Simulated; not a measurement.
**Bi2Te3: V on a Bi site**

All numbers below come from an electronic-structure code, DFT PBE, scalar-relativistic, plane waves, PAW. Settings: 420 eV cutoff, 2×2×2 k-mesh, Gaussian smearing of 0.01 eV, collinear spin.

Host crystal, relaxed:

```yaml
crystal:
  lattice:
    - [2.22331, 1.28363, 10.71866]
    - [-2.22331, 1.28363, 10.71866]
    - [0.00000, -2.56725, 10.71866]
  atoms:
    - { symbol: Bi, position: [0.60277, 0.60277, 0.60277] }
    - { symbol: Bi, position: [0.39723, 0.39723, 0.39723] }
    - { symbol: Te, position: [0.78402, 0.78402, 0.78402] }
    - { symbol: Te, position: [0.00000, 0.00000, 0.00000] }
    - { symbol: Te, position: [0.21598, 0.21598, 0.21598] }
```

Supercell of 35 atoms, rows in host cell vectors: 1 2 -3; 3 -1 -2; 1 0 -2. Atoms relax at the host's cell, keeping the symmetry that the supercell leaves at the site. The cell is small, so energies carry finite-size errors of tenths of an eV. The host's Kohn–Sham gap is 0.54 eV. Atoms are taken from and returned to the elements' standard states.

Spin-orbit coupling is left out, which matters for the bands and energies of heavy elements.

Defect: V on a Bi site at (0.603, 0.603, 0.603) of the host cell.

Problem. What is the formation energy of the neutral defect?

Solution. 0.42 eV.

Problem. Does the neutral defect carry a moment, and how do its surroundings relax?

Solution. It changes the cell's moment by 2.00 μB. The nearest neighbours before are 3 Te at 3.09 Å, 3 Te at 3.29 Å; after relaxation the atoms near the site are 3 Te at 2.80 Å, 3 Te at 2.87 Å; the largest move is 0.46 Å.

Time and hardware: 5 of the runs behind this needed 4.7 s to 3.5 min of wall time each (median 20 s), on 1 to 4 threads of AMD EPYC 9R45 (Zen 5) or Intel Xeon 6975P-C (Granite Rapids), where recorded. For example: PBE single point, 20 s on 4 threads; PBE relaxation, 3.5 min on 4 threads. Each time covers all that its run computed. Some machines were shared with other jobs. The program was a development build.
